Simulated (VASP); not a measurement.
The system is SrFeO3.

```
CELL_PARAMETERS angstrom
3.82881 0.00000 0.00000
0.00000 3.82881 0.00000
0.00000 0.00000 3.82881
ATOMIC_POSITIONS crystal
Sr 0.00000 0.00000 0.00000
Fe 0.50000 0.50000 0.50000
O 0.50000 0.50000 0.00000
O 0.50000 0.00000 0.50000
O 0.00000 0.50000 0.50000
```

The cell is a database's computed one.

Base run:

* Program: VASP 6.6.1
* Functional: revPBE
* Potentials or basis: VASP PAW PBE potentials, release 64 (Sr_sv, Fe, O)
* Cutoff: 520 eV
* k mesh: 5 × 5 × 5
* Occupations: fermi-dirac, width 0.05 eV
* Spin: collinear spin, ferromagnetic start
* Starting moments: [0.0, 3.0, 0.0, 0.0, 0.0] μB

Its results: pressure 5.1 GPa; net moment 3.10 μB per cell; site moments Sr +0.01; Fe +2.61; O +0.11 μB.

**Question.** The run is repeated on the same cell with these changes: functional from revPBE to RPBE. What comes out?

**Answer.** Pressure 6.4 GPa; net moment 3.10 μB per cell; site moments Sr +0.01; Fe +2.61; O +0.11 μB.

Caveats: the PAW data sets were made with another functional, which shifts forces and pressure a little; a cell with one magnetic atom can't hold antiferromagnetic order, which such compounds often take.

Wall-clock times with 5 atoms in the input: revPBE band structure, 2.7 min; RPBE band structure, 2.8 min. They ran on one MPI rank of Intel Xeon Platinum 8559C (Emerald Rapids). Launch command: `mpirun -np 1 vasp_std > vasp.out`. This isn't a like-for-like benchmark. The hosts were shared, so the times are rough.
